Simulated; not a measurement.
**Ta: one input, then a changed one**

The cell is COD entry 1541266, as deposited and not checked against the literature; nothing was relaxed.

First run: DFT, PBE, all-electron LAPW, scalar-relativistic.

Command: `dft run input.yaml --threads 1 --pin off --max-ram 2048MiB --backend cpu --events-out ev --progress --plain --runs-dir out` The run took 88 s on 1 thread of AMD EPYC 7R43 64-Core Processor (Zen 3), with other jobs on the host, peak memory 0.96 GiB.

```yaml
crystal:
  lattice:
    - [-1.65128, 1.65128, 1.65128]
    - [1.65128, -1.65128, 1.65128]
    - [1.65128, 1.65128, -1.65128]
  atoms:
    - { symbol: Ta, position: [0.0, 0.0, 0.0] }
kpoints:
  mp_grid: { grid: [17, 17, 17] }
scf:
  occupations: { method: fermi_dirac, width: 0.08 }
hamiltonian:
  xc: pbe
  pseudopotentials:
    kind: all_electron
    lapw: { basis_error: 0.0005, muffin_tin_radii: { Ta: 0.858 } }
output:
  forces: true
  stress: true
  eigenvalues: true
```

Result: converged; pressure 3.06 GPa; 7 SCF iterations.

No spin–orbit coupling, which matters for the heavy atoms here.

The input is then changed:

```diff
@@ -10,6 +10,7 @@
 scf:
   occupations: { method: fermi_dirac, width: 0.08 }
+  lower_state_search: light
 hamiltonian:
-  xc: pbe
+  xc: lda
   pseudopotentials:
     kind: all_electron
```

What does the second run give?

It converged; pressure -9.00 GPa; 7 SCF iterations.
